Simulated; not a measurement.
**ZnNi: levels with and without spin–orbit coupling**

```yaml
crystal:
  lattice:
    - [2.69658, 0.00000, 0.00000]
    - [0.00000, 2.69658, 0.00000]
    - [0.00000, 0.00000, 3.18195]
  atoms:
    - { symbol: Zn, position: [0.50000, 0.50000, 0.50000] }
    - { symbol: Ni, position: [0.00000, 0.00000, 0.00000] }
```

Atoms are numbered in the order listed.

The cell is the one relaxed in the Materials Project (mp-429), not relaxed further here; entries there can be hypothetical.

Spin polarisation is left out, and whether a magnetic state lies lower isn't shown here.

Methods: DFT, PBE, all-electron LAPW, scalar-relativistic; DFT, PBE, all-electron LAPW, Dirac equation with spin-orbit coupling.

Numerical set-up: a Γ-centred 12×12×10 k mesh, Fermi–Dirac smearing of 0.03 eV, basis error target 1 meV/atom, no spin polarisation.

Levels between -6 and 3 eV, each run counted from its own valence-band top where it has a gap, else its Fermi level. Scalar levels are listed once for both spins; with the coupling every spinor state is counted. Levels near the edges of the range can cross them.

Task: At Γ (0.000, 0.000, 0.000) the scalar-relativistic levels are -2.47, -2.26, -0.99 (×2), -0.78. What are they with spin–orbit coupling?

Result: -2.48 (×2), -2.27 (×2), -1.04 (×2), -0.96 (×2), -0.75 (×2).

Task: At A (0.500, 0.500, 0.500) the scalar-relativistic levels are -3.50, -3.28 (×2), -0.84, -0.36. What are they with spin–orbit coupling?

Result: -3.51 (×2), -3.30 (×2), -3.27 (×2), -0.84 (×2), -0.36 (×2).

Timing: of two timed runs behind this (inputs of 2 atoms), the shorter took 20 s of wall time and the longer 2.8 min, on one thread (processor not recorded). The program was a development build.
